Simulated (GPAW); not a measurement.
Runs of GPAW 26.7.0 on IrRh3. Symmetry: Pm-3m, No. 221, cubic system. Conventional cell: a = 3.817 Å, b = 3.817 Å, c = 3.817 Å, α = 90.00°, β = 90.00°, γ = 90.00°. Around Ir (site symmetry m-3m) lie 12 Rh at 2.70 Å. Rh (site symmetry 4/mmm) has 4 Ir at 2.70 Å and 8 Rh at 2.70 Å as nearest neighbours. The cell comes from a database or a generator and needn't be the stable form of this composition.

```csv
task,level,potentials or basis,cell,band path,band points,gap on the mesh (eV),pressure (GPa),V0 of scaled cells (Å³/atom),B0 (GPa)
band structure,PBEsol,"PAW data sets generated in the run's folder for this functional, pw",as given,"GXMGRX,MR",60,-,-4.4,-,-
equation of state,PBEsol,"PAW data sets generated in the run's folder for this functional, pw",as given,-,-,-,-,(a),314
equation of state,LDA,"the program's PAW data sets (release 1.2.1) made for this functional, pw",as given,-,-,-,-,(b),335
band structure,LDA,"the program's PAW data sets (release 1.2.1) made for this functional, pw",as given,"GXMGRX,MR",60,-,-11.2,-,-
single point,PBEsol,"PAW data sets generated in the run's folder for this functional, pw",as given,-,-,none,-4.4,-,-
single point,PBEsol,"PAW data sets generated in the run's folder for this functional, pw","atoms moved at random, drawn with an rms of 0.05 Å",-,-,none,-3.2,-,-
```

Alike in all rows: no spin polarisation; k mesh 7 × 7 × 7; cutoff (eV) 600; smearing fermi-dirac 0.05 eV.

Problem. Fill in the values left out.

Solution. (a) 13.70; (b) 13.40.

Caveats: spin-orbit coupling is left out, which moves the levels of the heavy elements (some runs).

A k mesh can miss the band edges, and the runs leave out spin-orbit coupling on Ir, Rh.

A gap of «none» marks a metal or a gap under the smearing width.

Wall-clock times with 4 atoms in the input: LDA band structure, 2.4 min; PBEsol band structure, 2.5 min; PBEsol single point (2 runs), 46 s to 6.4 min each; PBEsol equation of state, 4.9 min; LDA equation of state, 5.7 min. They ran on one thread of Arm Neoverse V1 or Arm Neoverse V2. Each time covers all that its run computed. The hosts were shared with other jobs.
